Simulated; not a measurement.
CaSe across functionals

```
Ca Se
1.0
     0.00000    2.95600    2.95600
     2.95600    0.00000    2.95600
     2.95600    2.95600    0.00000
Ca Se
1 1
Direct
  0.00000 0.00000 0.00000
  0.50000 0.50000 0.50000
```

Atoms are numbered in the order listed.

The conventional cell has a = 5.912 Å, b = 5.912 Å, c = 5.912 Å, α = 90.00°, β = 90.00°, γ = 90.00°. Ca (atom 1) has 6 Se at 2.96 Å as nearest neighbours. Se (atom 2) is surrounded by 6 Ca at 2.96 Å.

The cell is COD entry 1010880, as deposited and not checked against the literature; nothing was relaxed. It is an old determination, and later ones may differ.

One fixed cell is solved with several functionals by LAPW (all electrons), scalar-relativistically. A positive pressure means that the functional wants a larger cell.

The runs use a Γ-centred 7×7×7 k mesh, Fermi–Dirac smearing of 0.02 eV, basis error target 0.25 meV/atom, no spin polarisation.

```csv
setting,P (GPa),gap over the k mesh and a high-symmetry path (eV),"lowest level at Γ above −25 eV, from the valence-band top or, without a gap, the Fermi level (eV)"
PBE,?,2.03,-20.75
LDA,-3.12,1.87,-20.59
PBEsol,-1.10,1.93,-20.62
r²SCAN,0.60,?,-21.42
```

Question: Fill in "gap over the k mesh and a high-symmetry path (eV)" for the row "r²SCAN".

Answer: 2.49.

Question: Give the missing entry: row "PBE", column "P (GPa)".

Answer: 1.17.

Cost: 4 timed runs behind this (inputs of 2 atoms) took 4.1 to 12 s of wall time each, on one thread of Arm Neoverse V1 or Intel Xeon 6975P-C (Granite Rapids). Launch command: `dft run input.yaml --threads 1 --pin off --max-ram 2048MiB --backend cpu --events-out ev --progress --plain --runs-dir out`. The hosts were shared with other jobs. The program was a development build.
